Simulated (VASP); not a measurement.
# PbI2 (R-3m) in VASP: equation of state, part 2 of 2

VASP 6.6.1. Earlier steps stand in the parts before.

### Step 6. Equation of state, PBE, 43.51 Å³/atom (volume scaled by 1.04)

The input, INCAR:

```
ALGO     = Normal         # electronic algorithm
EDIFF    = 1E-7           # SCF threshold, eV
ENCUT    = 520            # plane-wave cutoff, eV
GGA      = PE             # functional
ISIF     = 2              # what is computed and relaxed
ISMEAR   = -1             # smearing method
LASPH    = T              # aspherical terms in the spheres
LCHARG   = F              # write CHGCAR
LREAL    = F              # projectors in reciprocal space
LWAVE    = F              # write WAVECAR
NBANDS   = 21             # bands
NELM     = 100            # most SCF steps
PREC     = Accurate       # precision mode
SIGMA    = 0.05           # smearing width, eV
```

The input, KPOINTS:

```
k-points
0
Gamma
  7 7 7
```

The input, POSCAR:

```
PbI2
1.0
    2.3084837016      1.3328036865      7.0708394793
   -2.3084837016      1.3328036865      7.0708394793
    0.0000000000     -2.6656073731      7.0708394793
Pb I
1 2
Direct
    0.0000000000      0.0000000000      0.0000000000
    0.7550000000      0.7550000000      0.7550000000
    0.2450000000      0.2450000000      0.2450000000
```

Potentials or basis: VASP PAW PBE potentials, release 64 (Pb_d, I).

Started as:

```sh
$ cat potpaw_PBE.64/Pb_d/POTCAR potpaw_PBE.64/I/POTCAR > POTCAR
$ mpirun -np 1 vasp_std > vasp.out
```

OUTCAR:

```text
EDIFF = 1E-7
   ENCUT = 520
   GGA = PE
   ISIF = 2
   ISMEAR = -1
   LASPH = T
   LREAL = F
   NELM = 100
   PREC = Accurate

 Found     44 irreducible k-points:

 Following reciprocal coordinates:
            Coordinates               Weight
  0.000000  0.000000  0.000000      1.000000
  0.142857 -0.000000 -0.000000      6.000000
  0.285714  0.000000 -0.000000      6.000000
  0.428571  0.000000  0.000000      6.000000
  0.142857  0.142857 -0.000000      6.000000
  0.285714  0.142857 -0.000000     12.000000
   k-points           NKPTS =     44   k-points in BZ     NKDIM =     44   number of bands    NBANDS=     21
   number of dos      NEDOS =    301   number of ions     NIONS =      3
   total plane-waves  NPLWV = 175616
   dimension x,y,z NGX =    56 NGY =   56 NGZ =   56
   dimension x,y,z NGXF=   112 NGYF=  112 NGZF=  112
   ions per type =               1   2
   NGX,Y,Z   is equivalent  to a cutoff of  12.32, 12.32, 12.32 a.u.
   NGXF,Y,Z  is equivalent  to a cutoff of  24.64, 24.64, 24.64 a.u.
 SYSTEM =  unknown system
   PREC   = accura    normal or accurate (medium, high low for compatibility)
   ISTART =      0    job   : 0-new  1-cont  2-samecut
   ICHARG =      2    charge: 1-file 2-atom 10-const
   ISPIN  =      1    spin polarized calculation?
   LNONCOLLINEAR =      F non collinear calculations
   LSORBIT =      F    spin-orbit coupling
   LASPH  =      T    aspherical Exc in radial PAW
   ENCUT  =  520.0 eV  38.22 Ry    6.18 a.u.  14.05 14.05 14.05*2*pi/ulx,y,z
   NELM   =    100;   NELMIN=  2; NELMDL= -5     # of ELM steps
   EDIFF  = 0.1E-06   stopping-criterion for ELM
   LREAL  =      F    real-space projection
   EDIFFG = 0.1E-05   stopping-criterion for IOM
   NSW    =      0    number of steps for IOM
   IBRION =     -1    ionic relax: 0-MD 1-quasi-New 2-CG
   NFREE  =      0    steps in history (QN), initial steepest desc. (CG)
   ISIF   =      2    stress and relaxation
   ISYM   =      2    0-nonsym 1-usesym 2-fastsym
   POTIM  = 0.5000    time-step for ionic-motion
   TEBEG  =    0.0;   TEEND  =   0.0 temperature during run
   PSTRESS=    0.0 pullay stress
   NELECT =      28.0000    total number of electrons
   NUPDOWN=      -1.0000    fix difference up-down
   EMIN   =  10.00;   EMAX   =-10.00  energy-range for DOS
   EFERMI =   0.00;   METHOD = LEGACY
   ISMEAR =    -1;   SIGMA  =   0.05  broadening in eV -4-tet -1-fermi 0-gaus
   EFERMI_NEDOS =   21; number of points for ismear=-14 and -15
   IALGO  =     38    algorithm
   IMIX   =      4    mixing-type and parameters
     AMIX     =   0.40;   BMIX     =  1.00
     AMIX_MAG =   1.60;   BMIX_MAG =  1.00
  volume/ion in A,a.u.               =      43.51       293.62
  Fermi-wavevector in a.u.,A,eV,Ry     =   0.979992  1.851916 13.066816  0.960384
  Thomas-Fermi vector in A             =   2.110888
   LORBIT       =      0    0 simple, 1 ext, 2 COOP (PROOUT), +10 PAW based schemes
   GGA     = PE    functional components
[... 5 lines left out ...]
 non-spin polarized calculation
  energy-cutoff  :      520.00
  volume of cell :      130.53
 maximum number of plane-waves:      3545
   NGX = 29   NGY = 29   NGZ = 29

 number of electron      28.0000001 magnetization

 Free energy of the ion-electron system (eV)
  ---------------------------------------------------
  ext. energy  EPLUGINS =         0.00000000
  ---------------------------------------------------
  free energy    TOTEN  =        -8.58616184 eV

  energy without entropy =       -8.58616184  energy(sigma->0) =       -8.58616184

 E-fermi :   3.2988     XC(G=0):  -7.9541

 val. band max:        2.2623454880   @ k =   0.4286   0.4286   0.4286
 cond. band min:       4.5384456363   @ k =   0.4286   0.4286   0.4286
 fundamental gap:      2.2761001484
 Fermi energy:         3.2988039326

 k-point     1 :       0.0000    0.0000    0.0000
  band No.  band energies     occupation
      1     -13.8511      2.00000
      2     -13.8511      2.00000
      3     -13.8416      2.00000
      4     -13.8344      2.00000
      5     -13.8344      2.00000
      6      -9.7410      2.00000
[... 13 lines left out ...]
     20       9.6697      0.00000
     21      10.1566      0.00000

 k-point     2 :       0.1429   -0.0000   -0.0000
  band No.  band energies     occupation
      1     -13.8570      2.00000
      2     -13.8490      2.00000
      3     -13.8398      2.00000
      4     -13.8355      2.00000
      5     -13.8335      2.00000
      6      -9.6547      2.00000
[... 88 lines left out ...]
 k-point     6 :       0.2857    0.1429   -0.0000
  band No.  band energies     occupation
      1     -13.8654      2.00000
      2     -13.8488      2.00000
      3     -13.8372      2.00000
      4     -13.8367      2.00000
      5     -13.8303      2.00000
      6      -9.4872      2.00000
[... 13 lines left out ...]
     20       9.6848      0.00000
     21      10.4662      0.00000

 [... further k-points ...]

------------------------ aborting loop because EDIFF is reached ----------------------------------------

  FORCE on cell =-STRESS in cart. coord.  units (eV):
  Direction    XX          YY          ZZ          XY          YZ          ZX
  --------------------------------------------------------------------------------------
  -------------------------------------------------------------------------------------
  Total        0.5150311      0.5150311      0.6280007      0.0000000     -0.0000000      0.0000000
  in kB        6.3216260      6.3216260      7.7082444      0.0000000     -0.0000000      0.0000000
  external PRESSURE =       6.7838322 kB  Pullay stress =       0.0000000 kB

 VOLUME and BASIS-vectors are now :
 -----------------------------------------------------------------------------
  energy-cutoff  :      520.00
  volume of cell :      130.53
      direct lattice vectors                 reciprocal lattice vectors
     2.308483702  1.332803686  7.070839479     0.216592389  0.125049674  0.047141974
    -2.308483702  1.332803686  7.070839479    -0.216592389  0.125049674  0.047141974
     0.000000000 -2.665607373  7.070839479     0.000000000 -0.250099348  0.047141974

 POSITION                                       TOTAL-FORCE (eV/Angst)
 -----------------------------------------------------------------------------------
      0.00000      0.00000      0.00000         0.000000      0.000000      0.000000
      0.00000     -0.00000     16.01545        -0.000000      0.000000     -0.038872
      0.00000     -0.00000      5.19707        -0.000000     -0.000000      0.038872
 -----------------------------------------------------------------------------------
    total drift:                                0.000000      0.000000      0.000000

  FREE ENERGIE OF THE ION-ELECTRON SYSTEM (eV)
  ---------------------------------------------------
  free  energy   TOTEN  =        -8.5861618438 eV

  energy  without entropy=       -8.5861618437  energy(sigma->0) =       -8.58616184
```

OSZICAR:

```text
N       E                     dE             d eps       ncg     rms          rms(c)
DAV:   1     0.231696034548E+03    0.23170E+03   -0.11729E+04  1848   0.118E+03
DAV:   2     0.142259520844E+02   -0.21747E+03   -0.20839E+03  1963   0.291E+02
DAV:   3    -0.792980775776E+01   -0.22156E+02   -0.21618E+02  2454   0.102E+02
DAV:   4    -0.877012771388E+01   -0.84032E+00   -0.83945E+00  2451   0.229E+01
DAV:   5    -0.879189772784E+01   -0.21770E-01   -0.21768E-01  2527   0.325E+00    0.337E+00
DAV:   6    -0.858868724367E+01    0.20321E+00   -0.48720E-01  2417   0.439E+00    0.228E+00
DAV:   7    -0.858313624447E+01    0.55510E-02   -0.18489E-01  2407   0.195E+00    0.112E+00
DAV:   8    -0.858594567223E+01   -0.28094E-02   -0.22409E-02  2093   0.129E+00    0.215E-01
DAV:   9    -0.858599816325E+01   -0.52491E-04   -0.31691E-03  2229   0.409E-01    0.944E-02
DAV:  10    -0.858613665617E+01   -0.13849E-03   -0.41427E-04  2093   0.144E-01    0.289E-02
DAV:  11    -0.858616251585E+01   -0.25860E-04   -0.62733E-05  2282   0.434E-02    0.156E-02
DAV:  12    -0.858616177392E+01    0.74193E-06   -0.10050E-05  2259   0.175E-02    0.513E-03
DAV:  13    -0.858616183015E+01   -0.56225E-07   -0.13019E-06  2201   0.544E-03    0.372E-03
DAV:  14    -0.858616184377E+01   -0.13623E-07   -0.13325E-07  1750   0.205E-03
   1 F= -.85861618E+01 E0= -.85861618E+01  d E =-.566777E-10
```

stdout:

```text
POSCAR found type information on POSCAR PbI
 POSCAR found :  2 types and       3 ions
 scaLAPACK will be used
 LDA part: xc-table for (Slater+PW92), standard interpolation
 POSCAR, INCAR and KPOINTS ok, starting setup
 FFT: planning ... GRIDC
 FFT: planning ... GRID_SOFT
 FFT: planning ... GRID
 WAVECAR not read
 entering main loop
```

Wall time 3.8 min (1 thread of Intel Xeon Platinum 8488C (Sapphire Rapids), shared host); peak memory 0.48 GiB.

Results:

```yaml
Free_energy: -8.5862 eV
Pressure: 0.7 GPa
Largest_force: 0.039 eV/Å
Band_gap_on_the_k_mesh: 2.28 eV, direct
```

Caveat: spin-orbit coupling is left out, which as a rule narrows the gap of such compounds by several tenths of an eV; an odd mesh through Γ misses points on the zone boundary, where band edges often lie.

### Step 7. Equation of state, PBE, 44.35 Å³/atom (volume scaled by 1.06)

The input, INCAR:

```
SYSTEM = PbI2
PREC = Accurate ; ENCUT = 520
EDIFF = 1E-7 ; ISMEAR = -1
SIGMA = 0.05 ; LREAL = .False.
LASPH = .True. ; NELM = 80
ALGO = Normal ; ISIF = 2
LWAVE = .False. ; LCHARG = .False.
GGA = PE ; NBANDS = 21
```

The input, KPOINTS:

```
Automatic mesh
0
Gamma
  7 7 7
  0 0 0
```

The input, POSCAR:

```
PbI2
1.0
    2.3231878159      1.3412931108      7.1158778877
   -2.3231878159      1.3412931108      7.1158778877
    0.0000000000     -2.6825862218      7.1158778877
Pb I
1 2
Direct
    0.0000000000      0.0000000000      0.0000000000
    0.7550000000      0.7550000000      0.7550000000
    0.2450000000      0.2450000000      0.2450000000
```

Started as:

```sh
$ cat potpaw_PBE.64/Pb_d/POTCAR potpaw_PBE.64/I/POTCAR > POTCAR
$ mpirun -np 1 vasp_std > vasp.out
```

It took 3.6 min on 1 thread of Intel Xeon Platinum 8488C (Sapphire Rapids), shared host; peak memory 0.51 GiB.

Results (log left out):

```yaml
Free_energy: -8.5933 eV
Pressure: 0.2 GPa
Largest_force: 0.123 eV/Å
Band_gap_on_the_k_mesh: 2.29 eV, direct
```

Caveat: spin-orbit coupling is left out, which as a rule narrows the gap of such compounds by several tenths of an eV; an odd mesh through Γ misses points on the zone boundary, where band edges often lie.

### Step 8. Equation of state, PBE

Potentials or basis: VASP PAW PBE potentials, release 64 (Pb_d, I).

This step only gathers the single runs of the series.

Results:

| Property | Result |
| --- | --- |
| Equilibrium volume | 44.76 Å³/atom (rough: see the caveat) |
| Bulk modulus at fixed shape and positions | 23 GPa (rough) |

Energy against volume, from the lowest point:
```
volume (Å³/atom)  energy (meV/atom)
          39.327              60.55
          40.164              41.58
          41.000              26.66
          41.837              15.40
          42.674               7.41
          43.510               2.38
          44.347               0.00
```

Caveat: the minimum lies near or beyond the end of the volumes run; the cell was scaled at fixed shape and fractional positions, which overstates the stiffness of a crystal with free parameters, most of all of layers and chains. The run has no spin-orbit coupling, so splittings on I, Pb are missing.
